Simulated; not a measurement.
## YB₂Pd₂C (I4/mmm), an elastic constant from a strain scan

All numbers below come from an electronic-structure code, DFT PBE, scalar-relativistic, plane waves, PAW. Settings: plane waves to 420 eV, k-mesh 18×18×18 (Γ-centred), Gaussian smearing 0.15 eV. No spin polarisation. Energies are free energies at this smearing, counted from the undisturbed cell; pressure is positive in compression.

The starting cell (relaxed at this level; it needn't be the usual structure):

```
CELL_PARAMETERS angstrom
-1.88807 1.88807 5.38928
1.88807 -1.88807 5.38928
1.88807 1.88807 -5.38928
ATOMIC_POSITIONS crystal
Y 0.50000 0.50000 0.00000
B 0.13682 0.13682 0.00000
B 0.86318 0.86318 0.00000
Pd 0.75000 0.25000 0.50000
Pd 0.25000 0.75000 0.50000
C 0.00000 0.00000 0.00000
```

The cell is strained by ε times the Voigt pattern (0, 0, 1, 0, 0, 0) (xx, yy, zz, yz, xz, xy; engineering shear) with fractional coordinates fixed. The cell holds 6 atoms in V0 = 76.85 Å³. The stress column is τ = (1/V0) dE/dε, got from the stress tensor σ (compression positive) at each point as −det(1 + εP) σ : P(1 + εP)⁻¹, with P the pattern as a tensor.

```
      ε  ΔE (meV/atom)  τ (GPa)
-0.0200          6.740   -8.663
-0.0150          3.737   -6.378
-0.0100          1.632   -4.169
 0.0000          0.000    0.038
 0.0050          0.417    2.040
 0.0100          1.622    3.978
 0.0150          3.589    5.853
 0.0200              ?        ?
```

Question: Which combination of elastic constants does this scan measure, and how large is it?

Answer: For small ε, τ = τ0 + Kε with K = pᵀCp, which for this pattern is C33 in the Cartesian frame shown. The parabola through τ at ε = -0.0100, 0 and 0.0050 has slope K = 407 GPa at zero. The energies per cell, E = NΔE, of the same two points give K = 2[E(ε₊)/ε₊ − E(ε₋)/ε₋]/[(ε₊ − ε₋)V0] = 411 GPa, in agreement. These are clamped-ion values.

Question: Predict the withheld row at ε = 0.0200 from the harmonic law, and compare.

Answer: ΔE = V0(τ0 ε + Kε²/2)/N = 6.571 meV/atom and τ = 8.18 GPa. The calculation gives 6.293 meV/atom and 7.67 GPa, a miss of 4.2 % of the harmonic energy, so the harmonic law still holds here.

Forces appear on the atoms along this scan, and letting them relax would lower the energy and soften the response. In a metal these slopes depend on the k mesh and the smearing.

Cost: 8 runs of about 8.3 core-minutes in all, on Arm Neoverse V1 (shared hosts).